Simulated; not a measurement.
**YSi2Rh2 (I4/mmm): electronic heat capacity and spin susceptibility from the density of states**

The calculation used DFT PBE, scalar-relativistic, plane waves, PAW.

Settings: cutoff 420 eV, Γ-centred mesh 12×12×12 on the computed 5-atom cell, Gaussian smearing of 0.10 eV; no spin polarisation.

Relaxed cell: I4/mmm, a = 4.058 Å, b = 4.058 Å, c = 10.005 Å, α = 90.00°, β = 90.00°, γ = 90.00°, 5 atoms in the primitive cell. Whether it is the stable form of this composition wasn't checked.

The density of states at the Fermi level is 2.383 states/eV in the cell of 5 atoms (1 formula unit; both spins, tetrahedra on a 18×18×18 mesh).

Problem. What Sommerfeld coefficient and Pauli susceptibility does this give?

Solution. Per formula unit N(E_F) = 2.383 states/eV. γ = (π²/3) k_B² N(E_F) N_A = 2.357 mJ/(mol K²) per state/eV, so γ = 5.6 mJ/(mol K²), a mole of formula units. χ_P = μ_B² N(E_F) N_A = 3.23×10⁻⁵ emu/mol per state/eV gives 7.7×10⁻⁵ emu/mol. This is the bare band result: a measured γ of the same phase is as a rule larger by a factor 1 + λ from phonons and spin fluctuations, the spin part of χ is larger by the Stoner factor, and a measured χ also holds orbital and core terms. N(E_F) at one energy is sensitive to the mesh where the density of states has sharp peaks.

Cost: 1 run of about 2.5 core-minutes, on Arm Neoverse V1 (shared hosts).